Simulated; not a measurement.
Start of a relaxation of Hf₂Si:

```cif
data_structure
_symmetry_space_group_name_H-M 'Cmmm'
_symmetry_Int_Tables_number 65
_cell_length_a 5.4614
_cell_length_b 8.2328
_cell_length_c 5.7838
_cell_angle_alpha 90.000
_cell_angle_beta 90.000
_cell_angle_gamma 90.000
_cell_volume 260.05
loop_
_atom_site_label
_atom_site_type_symbol
_atom_site_symmetry_multiplicity
_atom_site_Wyckoff_symbol
_atom_site_fract_x
_atom_site_fract_y
_atom_site_fract_z
_atom_site_occupancy
Hf1 Hf 4 g 0.76155 0.00000 0.00000 1
Hf2 Hf 4 i 0.50000 0.86018 0.00000 1
Si1 Si 4 i 0.50000 0.64020 0.00000 1
```

Computed with DFT PBE, scalar-relativistic, plane waves, PAW. Cutoff 420 eV, Gaussian smearing, Γ-centred meshes. Cell and atoms relax first on a coarse mesh and then on a finer one. In between, the cell is made exact in the group found at 0.06 Å. In metals the finer mesh still leaves noise of several meV/atom or more. The steps can't lower the symmetry of their start. No spin polarisation.

A guess keeps its type if space group and coordination stay and the shape of the cell changes little (axis ratios within about 15 %, angles within 6°); the volume may change.

**Question.** Does this structure survive the relaxation?

**Answer.** It doesn't keep its type. The symmetry stays Cmmm (No. 65). The volume per atom shrinks by 2.0 %, from 21.7 to 21.2 Å³. The shortest distance goes from 1.74 Å (Hf–Si) to 2.66 Å (Hf–Si). Counting neighbours within 15 % of an atom's shortest distance, the start has Hf 3/4, Si 3 and the end Hf 5/6, Si 7. In detail, at the end Hf on a site of symmetry 2mm has 2 Si at 2.72 Å, 2 Hf at 2.73–2.75 Å, 2 Hf at 2.94 Å and 2 Hf at 3.20 Å; Hf on a site of symmetry m2m has 3 Si at 2.66–2.79 Å, 2 Hf at 2.94 Å, 2 Hf at 3.20 Å and 2 Hf at 3.47 Å; Si has 5 Hf at 2.66–2.79 Å and 2 Si at 2.94 Å.

```yaml
crystal:
  lattice:
    - [2.74138, -7.90062, 0.00000]
    - [2.74138, 7.90062, 0.00000]
    - [0.00000, 0.00000, 2.94115]
  atoms:
    - { symbol: Hf, position: [0.75098, 0.75098, 0.00000] }
    - { symbol: Hf, position: [0.24902, 0.24902, 0.00000] }
    - { symbol: Hf, position: [0.68273, 0.31727, 0.00000] }
    - { symbol: Hf, position: [0.31727, 0.68273, 0.00000] }
    - { symbol: Si, position: [0.85083, 0.14917, 0.00000] }
    - { symbol: Si, position: [0.14917, 0.85083, 0.00000] }
```

The zero of energy is the elements' standard structures at the same level; no fitted shifts are applied.

**Question.** At what energy does it end?

**Answer.** +0.20 eV/atom. A positive value: parting into the elements would lower its energy.

The last run used an 8×8×12 mesh (in the run's order of axes) for its 6-atom cell and Gaussian smearing of 0.10 eV. These runs have no spin–orbit coupling, which can matter for Hf. A structure relaxed within its symmetry needn't be a true minimum. Another cell of Hf2Si relaxed alike, in I4/mcm (a Materials Project cell), lies 0.94 eV/atom lower, so this cell isn't the stable form at this level.

In counts of neighbours, a slash parts the counts of unlike sites.

Wall times with 6 atoms in the input, where recorded: PBE single point, 5.2 s; PBE cell relaxation (4 runs), 22 s to 2.8 min each. They ran on one thread of AMD EPYC 9R45 (Zen 5). Launch command: `dft run input.yaml --threads 1 --pin off --max-ram 2560MiB --backend cpu --events-out ev --progress --plain --runs-dir out`. The times give a sense of scale, and aren't a controlled comparison. The hosts were shared with other jobs. The program was a development build.
